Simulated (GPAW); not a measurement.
# TiAl (Pm-3m) in GPAW: relaxation of cell and atoms with PBEsol

Aim: the relaxation of cell and atoms of TiAl with PBEsol.

All numbers are computed with GPAW 26.7.0; they aren't measurements. Logs are shortened: lines on timing, memory, paths and dates and some standing lists are left out, and cuts for length are marked. The log counts tension as positive stress, the text compression.

## 1. Starting point

Symmetry: Pm-3m, No. 221, cubic system. The conventional cell has a = 3.179 Å, b = 3.179 Å, c = 3.179 Å, α = 90.00°, β = 90.00°, γ = 90.00°. Ti (site symmetry m-3m) is surrounded by 8 Al at 2.75 Å. Al (site symmetry m-3m) is surrounded by 8 Ti at 2.75 Å.

The cell comes from a database or a generator and needn't be the stable form of this composition.

## 2. Relaxation of cell and atoms, PBEsol, target pressure 30 GPa, at which the enthalpy is minimised

File run.py:

```python
from ase import Atoms
from ase.filters import FrechetCellFilter
from ase.io import write
from ase.optimize import BFGS
from ase.units import GPa
from gpaw import GPAW, PW, setup_paths

setup_paths.insert(0, '.')

atoms = Atoms(['Ti', 'Al'],
              cell=[[3.179064, 0.0, 0.0],
                    [0.0, 3.179064, 0.0],
                    [0.0, 0.0, 3.179064]],
              scaled_positions=[[0.0, 0.0, 0.0],
                                [0.5, 0.5, 0.5]],
              pbc=True)

calc = GPAW(mode=PW(600),
            xc='PBEsol',
            kpts={'size': (8, 8, 8), 'gamma': True},
            occupations={'name': 'fermi-dirac', 'width': 0.05},
            nbands=17,
            convergence={'density': 1e-05, 'forces': 0.0001},
            maxiter=150,
            txt='gpaw.txt')
atoms.calc = calc
opt = BFGS(FrechetCellFilter(atoms, scalar_pressure=30 * GPa), trajectory='relax.traj', logfile='-')
done = opt.run(fmax=0.02, steps=60)
calc.write('gs.gpw')
write('result.traj', atoms)
print('Converged:', done)
print('Cell:', atoms.cell.cellpar().round(4))
print('Volume:', round(atoms.get_volume(), 4))
print(atoms.get_scaled_positions().round(5))
```

Potentials or basis: PAW data sets generated in the run's folder for this functional, pw.

Launch:

```bash
$ gpaw-setup -f PBEsol Al Ti
$ OMP_NUM_THREADS=1 python run.py
```

gpaw.txt:

```text
__  _  _
 | _ |_)|_||  |
 |__||  | ||/\| - 26.7.0

Input parameters:
  mode=PW(ecut=600.0),
  convergence={'density': 1e-05, 'forces': 0.0001},
  kpts=MonkhorstPack(size=(8, 8, 8), gamma=True),
  maxiter=150,
  nbands=17,
  occupations=Occupations(name='fermi-dirac', width=0.05),
  xc=XC(name='PBEsol')

Diagonalizing LCAO Hamiltonian
Converting LCAO to pw mode
   .-------.
  /|       |
 * |       |
 | |  Al   |
 | .-------.
 |/       /
 Ti------*

Atoms  # Å, Bohr magnetons
|   | symbol |        x |        y |        z |    initial magnetic moments |
|---|--------|----------|----------|----------|-----------------------------|
| 0 |     Ti | 0.000000 | 0.000000 | 0.000000 | ( 0.0000,  0.0000,  0.0000) |
| 1 |     Al | 1.589532 | 1.589532 | 1.589532 | ( 0.0000,  0.0000,  0.0000) |

Unit cell  # Å
| periodic |        x |        y |        z |  lengths |    angles |
|----------|----------|----------|----------|----------|-----------|
|      yes | 3.179064 | 0.000000 | 0.000000 | 3.179064 | 90.000000 |
|      yes | 0.000000 | 3.179064 | 0.000000 | 3.179064 | 90.000000 |
|      yes | 0.000000 | 0.000000 | 3.179064 | 3.179064 | 90.000000 |

Number of symmetries: 48
Symmetry operations  # r_c * U_cc + t_c -> r_c
|    | kind |            matrix            |
|----|------|------------------------------|
|  0 |  E   |  1, 0, 0,  0, 1, 0,  0, 0, 1 |
|  1 |  σ   |  1, 0, 0,  0, 1, 0,  0, 0,-1 |
|  2 |  σ   |  1, 0, 0,  0, 0, 1,  0, 1, 0 |
|  3 |  C4  |  1, 0, 0,  0, 0, 1,  0,-1, 0 |
|  4 |  C4  |  1, 0, 0,  0, 0,-1,  0, 1, 0 |
|  5 |  σ   |  1, 0, 0,  0, 0,-1,  0,-1, 0 |
|  6 |  σ   |  1, 0, 0,  0,-1, 0,  0, 0, 1 |
|  7 |  C2  |  1, 0, 0,  0,-1, 0,  0, 0,-1 |
|  8 |  σ   |  0, 1, 0,  1, 0, 0,  0, 0, 1 |
|  9 |  C2  |  0, 1, 0,  1, 0, 0,  0, 0,-1 |
| 10 |  C3  |  0, 1, 0,  0, 0, 1,  1, 0, 0 |
| 11 |  S6  |  0, 1, 0,  0, 0, 1, -1, 0, 0 |
| 12 |  S6  |  0, 1, 0,  0, 0,-1,  1, 0, 0 |
| 13 |  C3  |  0, 1, 0,  0, 0,-1, -1, 0, 0 |
| 14 |  C4  |  0, 1, 0, -1, 0, 0,  0, 0, 1 |
| 15 |  S4  |  0, 1, 0, -1, 0, 0,  0, 0,-1 |
| 16 |  C3  |  0, 0, 1,  1, 0, 0,  0, 1, 0 |
| 17 |  S6  |  0, 0, 1,  1, 0, 0,  0,-1, 0 |
| 18 |  σ   |  0, 0, 1,  0, 1, 0,  1, 0, 0 |
| 19 |  C4  |  0, 0, 1,  0, 1, 0, -1, 0, 0 |
| 20 |  C2  |  0, 0, 1,  0,-1, 0,  1, 0, 0 |
| 21 |  S4  |  0, 0, 1,  0,-1, 0, -1, 0, 0 |
[... 194 lines left out ...]
|------------|---------------|-----------|
|          0 |       -48.318 |     2.000 |
|          1 |       -24.635 |     2.000 |
|          2 |       -24.635 |     2.000 |
|          3 |       -24.635 |     2.000 |
|          4 |        -0.935 |     2.000 |
|          5 |         6.892 |     2.000 |
|          6 |         6.892 |     2.000 |
|          7 |        10.126 |     0.000 |
|          8 |        10.126 |     0.000 |
|          9 |        10.126 |     0.000 |
|         10 |        12.734 |     0.000 |
|         11 |        12.734 |     0.000 |
|         12 |        12.734 |     0.000 |
|         13 |        17.182 |     0.000 |
|         14 |        17.182 |     0.000 |
|        ... |               |           |
|         16 |        26.349 |     0.000 |

No gap
No difference between direct/indirect transitions

Stress tensor  # eV/Ang^3
|         x |         y |        z |
|-----------|-----------|----------|
|  0.015300 | -0.000000 | 0.000000 |
| -0.000000 |  0.015300 | 0.000000 |
|  0.000000 |  0.000000 | 0.015300 |

Forces  # eV/Ang
|        x |        y |        z |
|----------|----------|----------|
| -0.00000 | -0.00000 | -0.00000 |  # Ti   0
| -0.00000 |  0.00000 |  0.00000 |  # Al   1

Interpolating wave functions to new cell

            Al

       Ti

Atoms  # Å, Bohr magnetons
|   | symbol |         x |         y |         z |    initial magnetic moments |
|---|--------|-----------|-----------|-----------|-----------------------------|
| 0 |     Ti | -0.000000 | -0.000000 | -0.000000 | ( 0.0000,  0.0000,  0.0000) |
| 1 |     Al |  1.553015 |  1.553015 |  1.553015 | ( 0.0000,  0.0000,  0.0000) |

Unit cell  # Å
| periodic |        x |        y |        z |  lengths |    angles |
|----------|----------|----------|----------|----------|-----------|
|      yes | 3.106030 | 0.000000 | 0.000000 | 3.106030 | 90.000000 |
|      yes | 0.000000 | 3.106030 | 0.000000 | 3.106030 | 90.000000 |
|      yes | 0.000000 | 0.000000 | 3.106030 | 3.106030 | 90.000000 |

Number of symmetries: 48
Symmetry operations  # r_c * U_cc + t_c -> r_c
|    | kind |            matrix            |
|----|------|------------------------------|
|  0 |  E   |  1, 0, 0,  0, 1, 0,  0, 0, 1 |
|  1 |  σ   |  1, 0, 0,  0, 1, 0,  0, 0,-1 |
|  2 |  σ   |  1, 0, 0,  0, 0, 1,  0, 1, 0 |
|  3 |  C4  |  1, 0, 0,  0, 0, 1,  0,-1, 0 |
|  4 |  C4  |  1, 0, 0,  0, 0,-1,  0, 1, 0 |
|  5 |  σ   |  1, 0, 0,  0, 0,-1,  0,-1, 0 |
|  6 |  σ   |  1, 0, 0,  0,-1, 0,  0, 0, 1 |
|  7 |  C2  |  1, 0, 0,  0,-1, 0,  0, 0,-1 |
|  8 |  σ   |  0, 1, 0,  1, 0, 0,  0, 0, 1 |
|  9 |  C2  |  0, 1, 0,  1, 0, 0,  0, 0,-1 |
| 10 |  C3  |  0, 1, 0,  0, 0, 1,  1, 0, 0 |
| 11 |  S6  |  0, 1, 0,  0, 0, 1, -1, 0, 0 |
| 12 |  S6  |  0, 1, 0,  0, 0,-1,  1, 0, 0 |
| 13 |  C3  |  0, 1, 0,  0, 0,-1, -1, 0, 0 |
| 14 |  C4  |  0, 1, 0, -1, 0, 0,  0, 0, 1 |
| 15 |  S4  |  0, 1, 0, -1, 0, 0,  0, 0,-1 |
| 16 |  C3  |  0, 0, 1,  1, 0, 0,  0, 1, 0 |
| 17 |  S6  |  0, 0, 1,  1, 0, 0,  0,-1, 0 |
| 18 |  σ   |  0, 0, 1,  0, 1, 0,  1, 0, 0 |
| 19 |  C4  |  0, 0, 1,  0, 1, 0, -1, 0, 0 |
| 20 |  C2  |  0, 0, 1,  0,-1, 0,  1, 0, 0 |
| 21 |  S4  |  0, 0, 1,  0,-1, 0, -1, 0, 0 |
[... 213 lines left out ...]
No gap
No difference between direct/indirect transitions

Stress tensor  # eV/Ang^3
|         x |         y |         z |
|-----------|-----------|-----------|
| -0.039899 |  0.000000 |  0.000000 |
|  0.000000 | -0.039899 |  0.000000 |
|  0.000000 |  0.000000 | -0.039899 |

Forces  # eV/Ang
|       x |        y |       z |
|---------|----------|---------|
| 0.00000 | -0.00000 | 0.00000 |  # Ti   0
| 0.00000 |  0.00000 | 0.00000 |  # Al   1

Interpolating wave functions to new cell

           Al

       Ti

Atoms  # Å, Bohr magnetons
|   | symbol |        x |         y |        z |    initial magnetic moments |
|---|--------|----------|-----------|----------|-----------------------------|
| 0 |     Ti | 0.000000 | -0.000000 | 0.000000 | ( 0.0000,  0.0000,  0.0000) |
| 1 |     Al | 1.478687 |  1.478687 | 1.478687 | ( 0.0000,  0.0000,  0.0000) |

Unit cell  # Å
| periodic |         x |         y |        z |  lengths |    angles |
|----------|-----------|-----------|----------|----------|-----------|
|      yes |  2.957373 |  0.000000 | 0.000000 | 2.957373 | 90.000000 |
|      yes |  0.000000 |  2.957373 | 0.000000 | 2.957373 | 90.000000 |
|      yes | -0.000000 | -0.000000 | 2.957373 | 2.957373 | 90.000000 |

Number of symmetries: 48
Symmetry operations  # r_c * U_cc + t_c -> r_c
|    | kind |            matrix            |
|----|------|------------------------------|
|  0 |  E   |  1, 0, 0,  0, 1, 0,  0, 0, 1 |
|  1 |  σ   |  1, 0, 0,  0, 1, 0,  0, 0,-1 |
|  2 |  σ   |  1, 0, 0,  0, 0, 1,  0, 1, 0 |
|  3 |  C4  |  1, 0, 0,  0, 0, 1,  0,-1, 0 |
|  4 |  C4  |  1, 0, 0,  0, 0,-1,  0, 1, 0 |
|  5 |  σ   |  1, 0, 0,  0, 0,-1,  0,-1, 0 |
|  6 |  σ   |  1, 0, 0,  0,-1, 0,  0, 0, 1 |
|  7 |  C2  |  1, 0, 0,  0,-1, 0,  0, 0,-1 |
|  8 |  σ   |  0, 1, 0,  1, 0, 0,  0, 0, 1 |
|  9 |  C2  |  0, 1, 0,  1, 0, 0,  0, 0,-1 |
| 10 |  C3  |  0, 1, 0,  0, 0, 1,  1, 0, 0 |
| 11 |  S6  |  0, 1, 0,  0, 0, 1, -1, 0, 0 |
| 12 |  S6  |  0, 1, 0,  0, 0,-1,  1, 0, 0 |
| 13 |  C3  |  0, 1, 0,  0, 0,-1, -1, 0, 0 |
| 14 |  C4  |  0, 1, 0, -1, 0, 0,  0, 0, 1 |
| 15 |  S4  |  0, 1, 0, -1, 0, 0,  0, 0,-1 |
| 16 |  C3  |  0, 0, 1,  1, 0, 0,  0, 1, 0 |
| 17 |  S6  |  0, 0, 1,  1, 0, 0,  0,-1, 0 |
| 18 |  σ   |  0, 0, 1,  0, 1, 0,  1, 0, 0 |
| 19 |  C4  |  0, 0, 1,  0, 1, 0, -1, 0, 0 |
| 20 |  C2  |  0, 0, 1,  0,-1, 0,  1, 0, 0 |
| 21 |  S4  |  0, 0, 1,  0,-1, 0, -1, 0, 0 |
[... 213 lines left out ...]
No gap
No difference between direct/indirect transitions

Stress tensor  # eV/Ang^3
|         x |         y |         z |
|-----------|-----------|-----------|
| -0.214189 |  0.000000 |  0.000000 |
|  0.000000 | -0.214189 |  0.000000 |
|  0.000000 |  0.000000 | -0.214189 |

Forces  # eV/Ang
|        x |       y |       z |
|----------|---------|---------|
| -0.00000 | 0.00000 | 0.00000 |  # Ti   0
|  0.00000 | 0.00000 | 0.00000 |  # Al   1

Interpolating wave functions to new cell

           Al

       Ti

Atoms  # Å, Bohr magnetons
|   | symbol |        x |         y |        z |    initial magnetic moments |
|---|--------|----------|-----------|----------|-----------------------------|
| 0 |     Ti | 0.000000 | -0.000000 | 0.000000 | ( 0.0000,  0.0000,  0.0000) |
| 1 |     Al | 1.488606 |  1.488606 | 1.488606 | ( 0.0000,  0.0000,  0.0000) |

Unit cell  # Å
| periodic |         x |        y |         z |  lengths |    angles |
|----------|-----------|----------|-----------|----------|-----------|
|      yes |  2.977212 | 0.000000 |  0.000000 | 2.977212 | 90.000000 |
|      yes |  0.000000 | 2.977212 | -0.000000 | 2.977212 | 90.000000 |
|      yes | -0.000000 | 0.000000 |  2.977212 | 2.977212 | 90.000000 |

Number of symmetries: 48
Symmetry operations  # r_c * U_cc + t_c -> r_c
|    | kind |            matrix            |
|----|------|------------------------------|
|  0 |  E   |  1, 0, 0,  0, 1, 0,  0, 0, 1 |
|  1 |  σ   |  1, 0, 0,  0, 1, 0,  0, 0,-1 |
|  2 |  σ   |  1, 0, 0,  0, 0, 1,  0, 1, 0 |
|  3 |  C4  |  1, 0, 0,  0, 0, 1,  0,-1, 0 |
|  4 |  C4  |  1, 0, 0,  0, 0,-1,  0, 1, 0 |
|  5 |  σ   |  1, 0, 0,  0, 0,-1,  0,-1, 0 |
|  6 |  σ   |  1, 0, 0,  0,-1, 0,  0, 0, 1 |
|  7 |  C2  |  1, 0, 0,  0,-1, 0,  0, 0,-1 |
|  8 |  σ   |  0, 1, 0,  1, 0, 0,  0, 0, 1 |
|  9 |  C2  |  0, 1, 0,  1, 0, 0,  0, 0,-1 |
| 10 |  C3  |  0, 1, 0,  0, 0, 1,  1, 0, 0 |
| 11 |  S6  |  0, 1, 0,  0, 0, 1, -1, 0, 0 |
| 12 |  S6  |  0, 1, 0,  0, 0,-1,  1, 0, 0 |
| 13 |  C3  |  0, 1, 0,  0, 0,-1, -1, 0, 0 |
| 14 |  C4  |  0, 1, 0, -1, 0, 0,  0, 0, 1 |
| 15 |  S4  |  0, 1, 0, -1, 0, 0,  0, 0,-1 |
| 16 |  C3  |  0, 0, 1,  1, 0, 0,  0, 1, 0 |
| 17 |  S6  |  0, 0, 1,  1, 0, 0,  0,-1, 0 |
| 18 |  σ   |  0, 0, 1,  0, 1, 0,  1, 0, 0 |
| 19 |  C4  |  0, 0, 1,  0, 1, 0, -1, 0, 0 |
| 20 |  C2  |  0, 0, 1,  0,-1, 0,  1, 0, 0 |
| 21 |  S4  |  0, 0, 1,  0,-1, 0, -1, 0, 0 |
[... 212 lines left out ...]
No gap
No difference between direct/indirect transitions

Stress tensor  # eV/Ang^3
|         x |         y |         z |
|-----------|-----------|-----------|
| -0.184990 |  0.000000 |  0.000000 |
|  0.000000 | -0.184990 |  0.000000 |
|  0.000000 |  0.000000 | -0.184990 |

Forces  # eV/Ang
|       x |        y |       z |
|---------|----------|---------|
| 0.00000 |  0.00000 | 0.00000 |  # Ti   0
| 0.00000 | -0.00000 | 0.00000 |  # Al   1

Interpolating wave functions to new cell

           Al

       Ti

Atoms  # Å, Bohr magnetons
|   | symbol |        x |         y |        z |    initial magnetic moments |
|---|--------|----------|-----------|----------|-----------------------------|
| 0 |     Ti | 0.000000 | -0.000000 | 0.000000 | ( 0.0000,  0.0000,  0.0000) |
| 1 |     Al | 1.487823 |  1.487823 | 1.487823 | ( 0.0000,  0.0000,  0.0000) |

Unit cell  # Å
| periodic |         x |         y |         z |  lengths |    angles |
|----------|-----------|-----------|-----------|----------|-----------|
|      yes |  2.975646 |  0.000000 |  0.000000 | 2.975646 | 90.000000 |
|      yes |  0.000000 |  2.975646 | -0.000000 | 2.975646 | 90.000000 |
|      yes | -0.000000 | -0.000000 |  2.975646 | 2.975646 | 90.000000 |

Number of symmetries: 48
Symmetry operations  # r_c * U_cc + t_c -> r_c
|    | kind |            matrix            |
|----|------|------------------------------|
|  0 |  E   |  1, 0, 0,  0, 1, 0,  0, 0, 1 |
|  1 |  σ   |  1, 0, 0,  0, 1, 0,  0, 0,-1 |
|  2 |  σ   |  1, 0, 0,  0, 0, 1,  0, 1, 0 |
|  3 |  C4  |  1, 0, 0,  0, 0, 1,  0,-1, 0 |
|  4 |  C4  |  1, 0, 0,  0, 0,-1,  0, 1, 0 |
|  5 |  σ   |  1, 0, 0,  0, 0,-1,  0,-1, 0 |
|  6 |  σ   |  1, 0, 0,  0,-1, 0,  0, 0, 1 |
|  7 |  C2  |  1, 0, 0,  0,-1, 0,  0, 0,-1 |
|  8 |  σ   |  0, 1, 0,  1, 0, 0,  0, 0, 1 |
|  9 |  C2  |  0, 1, 0,  1, 0, 0,  0, 0,-1 |
| 10 |  C3  |  0, 1, 0,  0, 0, 1,  1, 0, 0 |
| 11 |  S6  |  0, 1, 0,  0, 0, 1, -1, 0, 0 |
| 12 |  S6  |  0, 1, 0,  0, 0,-1,  1, 0, 0 |
| 13 |  C3  |  0, 1, 0,  0, 0,-1, -1, 0, 0 |
| 14 |  C4  |  0, 1, 0, -1, 0, 0,  0, 0, 1 |
| 15 |  S4  |  0, 1, 0, -1, 0, 0,  0, 0,-1 |
| 16 |  C3  |  0, 0, 1,  1, 0, 0,  0, 1, 0 |
| 17 |  S6  |  0, 0, 1,  1, 0, 0,  0,-1, 0 |
| 18 |  σ   |  0, 0, 1,  0, 1, 0,  1, 0, 0 |
| 19 |  C4  |  0, 0, 1,  0, 1, 0, -1, 0, 0 |
| 20 |  C2  |  0, 0, 1,  0,-1, 0,  1, 0, 0 |
| 21 |  S4  |  0, 0, 1,  0,-1, 0, -1, 0, 0 |
[... 211 lines left out ...]
No gap
No difference between direct/indirect transitions

Stress tensor  # eV/Ang^3
|         x |         y |         z |
|-----------|-----------|-----------|
| -0.187221 |  0.000000 |  0.000000 |
|  0.000000 | -0.187221 |  0.000000 |
|  0.000000 |  0.000000 | -0.187221 |

Forces  # eV/Ang
|       x |        y |        z |
|---------|----------|----------|
| 0.00000 | -0.00000 | -0.00000 |  # Ti   0
| 0.00000 |  0.00000 | -0.00000 |  # Al   1

# Writing to gs.gpw (mode='')
```

Wall time 85 s (1 thread of Arm Neoverse N1, shared host); peak memory 0.19 GiB.

What came out:

```yaml
Free_energy: -11.3691 eV
Relaxed_volume: 13.17 Å³/atom
Relaxed_cell: a = 2.976 Å, b = 2.976 Å, c = 2.976 Å, α = 90.00°, β = 90.00°, γ = 90.00°
Space_group_after_relaxing_to_0.05_Å: Pm-3m (No. 221)
Energy_change_on_relaxing_the_enthalpy_is_what_falls: +212.3 meV/atom
Ionic_steps: 5
Pressure_after_relaxing: 30.0 GPa
Band_gap_on_the_k_mesh: none (metal or under the smearing width)
```

Step by step:
```
step  energy change (eV)  largest force (eV/Å)  pressure (GPa)  volume (Å³)
   1              0.0000                0.0000           -2.45        32.13
   2              0.0291                0.0000            6.39        29.97
   3              0.5228                0.0000           34.32        25.87
   4              0.4166                0.0000           29.64        26.39
   5              0.4246                0.0000           30.00        26.35
```

Final structure:
```
CELL_PARAMETERS angstrom
2.97565 0.00000 0.00000
0.00000 2.97565 0.00000
0.00000 0.00000 2.97565
ATOMIC_POSITIONS crystal
Ti 0.00000 0.00000 0.00000
Al 0.50000 0.50000 0.50000
```

Caveat: the real-space grid changes only in steps as the cell moves; the volume moved by over 15 % at a fixed basis, so the end points are rough.
